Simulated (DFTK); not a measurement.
The system is ScF3.

```
CELL_PARAMETERS angstrom
4.01245 0.00000 0.00000
0.00000 4.01245 0.00000
0.00000 0.00000 4.01245
ATOMIC_POSITIONS crystal
Sc 0.00000 0.00000 0.00000
F 0.00000 0.00000 0.50000
F 0.00000 0.50000 0.00000
F 0.50000 0.00000 0.00000
```

Base run:

- Program: DFTK 0.8.2
- Functional: PBEsol
- Potentials or basis: PseudoDojo 0.4 stringent (PBEsol)
- Cutoff: 1143 eV
- k mesh: 6 × 6 × 6
- Occupations: fermi-dirac, width 0.05 eV
- Spin: no spin polarisation

Its results: band gap on the k mesh 6.31 eV, indirect (least direct gap 6.86 eV); pressure 0.3 GPa.

Q: The run is repeated on the same cell with these changes: functional from PBEsol to LDA; potentials or basis from PseudoDojo 0.4 stringent (PBEsol) to dojo.nc.sr.lda.v0_4_1.standard.upf (LDA). What comes out?

A: Band gap on the k mesh 6.24 eV, indirect (least direct gap 6.79 eV); pressure -3.2 GPa.

Not every run made on this cell is shown here.

Wall time of the runs with 4 atoms in the input: PBEsol band structure, 2.8 min; LDA band structure, 2.8 min. They ran on one thread of Intel Xeon 6975P-C (Granite Rapids). Launch command: `julia --threads=1 run.jl`. This isn't a like-for-like benchmark. The hosts were shared, so the times are rough.
